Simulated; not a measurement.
**A run on Ti2O that went wrong**

The input below was meant for crystalline Ti2O, with PBE, plane waves and PAW.

```yaml
crystal:
  lattice:
    - [2.9193980238, 0.0, 0.0]
    - [-1.4596990119, 2.5282728524, 0.0]
    - [0.0, 0.0, 4.713]
  atoms:
    - { symbol: Ti, position: [0.6666666667, 0.3333333333, 0.27874] }
    - { symbol: Ti, position: [0.3333333333, 0.6666666667, 0.72126] }
    - { symbol: O, position: [0.0, 0.0, 0.0] }
basis:
  ecutwfc: 420
kpoints:
  mp_grid: { grid: [18, 18, 10] }
hamiltonian:
  xc: pbe
scf:
  occupations: { method: gaussian, width: 0.1 }
  n_extra_bands: 0
output:
  forces: true
  stress: true
  eigenvalues: true
```

Command:

```bash
dft run input.yaml --threads 1 --pin off --max-ram 2560MiB --backend cpu --events-out ev --progress --plain --runs-dir out
```

From the log:

```text
Error: inconsistent input (scf.n_extra_bands, scf.occupations.method): n_bands = 15 leaves no empty band above the 15 bands per channel that the deck's 30 electrons occupy, and the occupations search for the Fermi level (a smearing at a finite width, or tetrahedra): a level found among occupied bands alone can fill a metal as an insulator …
```

Task: Name the fault and the cure.

Result: The fault is no empty bands beside a smearing. A smearing spreads electrons over states above the Fermi level, and these must be among the bands solved. The cure is more bands.

Fix:

```diff
 scf:
-  n_extra_bands: 0
```

With the mended input the run converges and gives a largest force of 1.108 eV/Å, no gap.

Time of the mended run: 20 s on 1 thread of Intel(R) Xeon(R) Processor @ 2.70GHz, on a shared host, peak memory 0.47 GiB.